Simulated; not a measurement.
# SnTe: the effect of functional

SnTe:

```xyz
2
Lattice="0.0000 3.6587 3.6587 3.6587 0.0000 3.6587 3.6587 3.6587 0.0000" Properties=species:S:1:pos:R:3 pbc="T T T"
Te    1.8293    1.8293    1.8293
Sn    0.0000    0.0000    0.0000
```

Measurements of this composition are mostly on another form, of space group No. 225.

The cell isn't the ideal one: volume scaled by 1.04.

Alike in all runs:

* Program: an electronic-structure code
* Task: single point
* Potentials or basis: all-electron LAPW, scalar-relativistic
* Basis error allowed: 0.001 eV/atom
* k mesh: 7 × 7 × 7
* Occupations: fermi-dirac, width 0.05 eV
* Spin: no spin polarisation

| functional | cutoff | gap on the mesh (eV) | pressure (GPa) |
| --- | --- | --- | --- |
| LDA | 183 eV (chosen from the basis error) | ? | ? |
| PBEsol | 182 eV (chosen from the basis error) | 0.37 | -2.2 |
| r2SCAN | 182 eV (chosen from the basis error) | 0.50 | -1.5 |

Problem. What does the run with functional LDA give?

Solution. gap on the mesh 0.34 eV; pressure -2.9 GPa.

Caveats: spin-orbit coupling is left out, which moves the levels of the heavy elements; an odd mesh through Γ misses points on the zone boundary, where band edges often lie.

Runs at the PBE level aren't shown here.

Wall times with 2 atoms in the input: PBEsol single point, 9.2 s; LDA single point, 11 s; r2SCAN single point, 14 s. They ran on one thread of Intel Xeon Platinum 8375C (Ice Lake). This isn't a like-for-like benchmark. The hosts were shared, so the times are rough. The program was a development build.
